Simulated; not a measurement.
# Equation of state of CdTe from a dense series

```xyz
4
Lattice="4.6333 0.0000 0.0000 -2.3166 4.0125 0.0000 0.0000 0.0000 7.6024" Properties=species:S:1:pos:R:3 pbc="T T T"
Cd    0.0000    2.6750    0.0028
Cd    2.3166    1.3375    3.8040
Te    0.0000    2.6750    2.8481
Te    2.3166    1.3375    6.6494
```

Atoms are numbered in the order listed.

The conventional cell has a = 4.633 Å, b = 4.633 Å, c = 7.602 Å, α = 90.00°, β = 90.00°, γ = 120.00°. Cd (atom 1) has 4 Te at 2.84 to 2.85 Å as nearest neighbours. Te (atom 3) has 4 Cd at 2.84 to 2.85 Å as nearest neighbours.

The cell is the one relaxed in the Materials Project (mp-12779), not relaxed further here; entries there can be hypothetical.

Spin–orbit coupling is left out, though it moves levels of the heavy atoms by tenths of an eV or more.

The calculation used DFT, PBEsol, all-electron LAPW, scalar-relativistic.

The runs use a Γ-centred 8×8×4 k mesh, Fermi–Dirac smearing of 0.01 eV, basis error target 0.5 meV/atom, no spin polarisation.

The cell is scaled evenly. Fractional coordinates are held (clamped ions).

| V (Å³/atom) | P (GPa) |
| --- | --- |
| 33.921 | 0.32 |
| 34.628 | -0.51 |
| 34.981 | -0.90 |
| 35.334 | -1.26 |
| 35.688 | -1.60 |
| 36.041 | -1.92 |
| 36.748 | -2.50 |
| 37.454 | -3.02 |

(1) Fit a third-order Birch–Murnaghan curve to the pressures.

(2) Predict the pressure at the withheld volume, 33.214 Å³/atom.

Answers

(1) P = (3B0/2)(y^(7/2) − y^(5/2))[1 + (3/4)(B0′ − 4)(y − 1)] with y = (V0/V)^(2/3) fits within 0.01 GPa for V0 = 34.183 Å³/atom, B0 = 41.2 GPa and B0′ = 4.82.

(2) There y = 1.0193, so the fit gives 1.27 GPa; the run gave 1.27 GPa.

Run times: 9 timed runs behind this (inputs of 4 atoms) took 33 s to 4.2 min of wall time each (median 2.4 min), on one thread of various AMD EPYC and Arm Neoverse processors. Launch command: `dft run input.yaml --threads 1 --pin off --max-ram 6144MiB --backend cpu --events-out ev --progress --plain --runs-dir out`. The hosts were shared, so the times are rough. The program was a development build.
